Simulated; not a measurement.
Crystal: LaBi.

```
Bi La
1.0
     0.00000    3.28250    3.28250
     3.28250    0.00000    3.28250
     3.28250    3.28250    0.00000
Bi La
1 1
Direct
  0.50000 0.50000 0.50000
  0.00000 0.00000 0.00000
```

Base run:

| Quantity | Value |
| --- | --- |
| Program | unnamed code |
| Functional | PBE |
| Potentials or basis | built-in PAW |
| Cutoff | 420 eV (not typed: the program's choice for these potentials) |
| k mesh | 5 × 5 × 5 |
| Occupations | fermi-dirac, width 0.05 eV |
| Spin | spin-orbit coupling, no magnetisation |

Its results: band gap on the k mesh none (metal or under the smearing width); pressure 1.9 GPa.

Task: The run is repeated on the same cell with these changes: functional from PBE to LDA. What comes out?

Result: Band gap on the k mesh none (metal or under the smearing width); pressure -1.8 GPa.

LDA binds more tightly than PBE, so the same cell stands under less pressure.

Caveats: the PAW data sets come from PBE, with cores solved anew for the run's functional, which leaves a small shift of forces and pressure (some runs).

Wall time of the runs with 2 atoms in the input: PBE band structure with spin-orbit coupling, 23 s; LDA band structure with spin-orbit coupling, 24 s. They ran on 2 threads of Arm Neoverse V1. This isn't a like-for-like benchmark. The hosts were shared with other jobs. The program was a development build.
